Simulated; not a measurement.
ScF3 under changes of volume

One of the cells (16.150 Å³/atom); the others are scaled copies at fixed shape and fractional positions:

```
Sc F
1.0
     4.01245    0.00000    0.00000
     0.00000    4.01245    0.00000
     0.00000    0.00000    4.01245
Sc F
1 3
Direct
  0.00000 0.00000 0.00000
  0.00000 0.00000 0.50000
  0.00000 0.50000 0.00000
  0.50000 0.00000 0.00000
```

- Program: an electronic-structure code
- Functional: PBEsol
- Potentials or basis: all-electron LAPW, scalar-relativistic
- Cutoff: 384 eV (chosen from the basis error)
- Basis error allowed: 0.001 eV/atom
- k mesh: 7 × 7 × 7
- Occupations: fermi-dirac, width 0.05 eV
- Spin: no spin polarisation

| volume (Å³/atom) | energy over the lowest point (meV/atom) | pressure (GPa) | gap on the mesh (eV) |
| --- | --- | --- | --- |
| 15.181 | 23.54 | 7.6 | 6.64 |
| 15.504 | 10.91 | 5.0 | 6.53 |
| 15.827 | 3.23 | 2.7 | 6.43 |
| 16.150 | 0.00 | 0.6 | 6.32 |
| 16.473 | 0.76 | -1.3 | 6.22 |
| 16.796 | 5.11 | -3.0 | 6.12 |
| 17.119 | ? | ? | ? |

Q: What does the run at 17.119 Å³/atom give?

A: Energy over the lowest point 12.67 meV/atom; pressure -4.5 GPa; gap on the mesh 6.02 eV.

Worked out: A Birch-Murnaghan fit of order 3 (a polynomial in V^(-2/3)) to the other rows has its minimum at 16.25 Å³/atom with B0 = V·E''(V) = 96 GPa and B' = 4.4. It gives 12.68 meV/atom at 17.119 Å³/atom, against the run's 12.67, and -dE/dV = -4.5 GPa, against -4.5. A straight line through the other rows of the gap, of slope -5.14 eV per unit of ln V, extrapolates to 6.02 eV, against the run's 6.02.

Energies are extrapolated to zero smearing.

Caveats: an odd mesh through Γ misses points on the zone boundary, where band edges often lie.

The runs don't all hold the same shells in valence.

Timing: 7 timed runs behind this (PBEsol single point; inputs of 4 atoms) took 13 to 14 s of wall time each (median 13 s), on 2 threads of Intel Xeon at 2.5 GHz (Skylake/Cascade Lake). Launch command: `dft run input.yaml --threads 2 --pin off --max-ram 8192MiB --backend cpu --events-out ev --progress --plain --runs-dir out`. The hosts were shared, so the times are rough. The program was a development build.
